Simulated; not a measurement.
(111) slab cut from the bulk of NaTl, 15 Å of vacuum:

```
CELL_PARAMETERS angstrom
5.42942 0.00000 0.00000
-2.71471 4.70201 0.00000
0.00000 0.00000 27.19103
ATOMIC_POSITIONS crystal
Na 0.33333 0.66667 0.27583
Tl 0.00000 0.00000 0.31659
Tl 0.66667 0.33333 0.35734
Na 0.33333 0.66667 0.39810
Na 0.00000 0.00000 0.43886
Tl 0.66667 0.33333 0.47962
Tl 0.33333 0.66667 0.52038
Na 0.00000 0.00000 0.56114
Na 0.66667 0.33333 0.60190
Tl 0.33333 0.66667 0.64266
Tl 0.00000 0.00000 0.68341
Na 0.66667 0.33333 0.72417
```

Computed with DFT PBE, scalar-relativistic, plane waves, PAW. Settings: cutoff 420 eV, Γ-centred mesh 9×9×1 on the computed 12-atom cell, Gaussian smearing of 0.10 eV; no spin polarisation. A dipole correction removes the field between periodic images along c.

This base run converges in 7 iterations with a largest force of 0.190 eV/Å and a work function of 2.61 eV on the top face.

Settings are then changed, some of them on purpose to poor values; changes count from the base run, and γ keeps the base's bulk energy.

(1) What happens with occupations fermi-dirac 0.025 eV?

(2) What happens with cutoff 360 eV?

(3) What happens with the slab 1 repeat of the bulk cell thinner?

(4) What happens with the slab 1 repeat of the bulk cell thicker?

(5) What happens with no dipole correction, vacuum of 15 Å?

Settings at which electrons spill into the vacuum are left out.

Spin-orbit coupling is left out, which matters for the bands of heavy elements.

Answers

(1) It converges in 8 iterations; ΔE at zero smearing (meV/atom) +0.1, Δγ (J/m²) 0.000, Δφ top (eV) +0.01, largest force (eV/Å) 0.198.

(2) It converges in 7 iterations; ΔE at zero smearing (meV/atom) +1.2, Δφ top (eV) 0.00, largest force (eV/Å) 0.190.

(3) It converges in 7 iterations; ΔE at zero smearing (meV/atom) +36.5, Δγ (J/m²) -0.002, Δφ top (eV) -0.05, largest force (eV/Å) 0.303.

(4) It converges in 7 iterations; ΔE at zero smearing (meV/atom) -19.1, Δγ (J/m²) -0.003, Δφ top (eV) -0.04, largest force (eV/Å) 0.135.

(5) It converges in 7 iterations; ΔE at zero smearing (meV/atom) 0.0, Δγ (J/m²) 0.000, largest force (eV/Å) 0.190.

Wall time of the runs: PBE cell relaxation (4 atoms), 2.3 s; PBE single point (7 runs, 8 to 16 atoms), 3.6 to 12 s each. They ran on 4 threads of AMD EPYC 9R45 (Zen 5). Launch command: `dft run input.yaml --threads 4 --pin off --max-ram 10240MiB --backend cpu --events-out ev --progress --plain --runs-dir out`. This isn't a like-for-like benchmark. The hosts were shared, so the times are rough. The program was a development build.
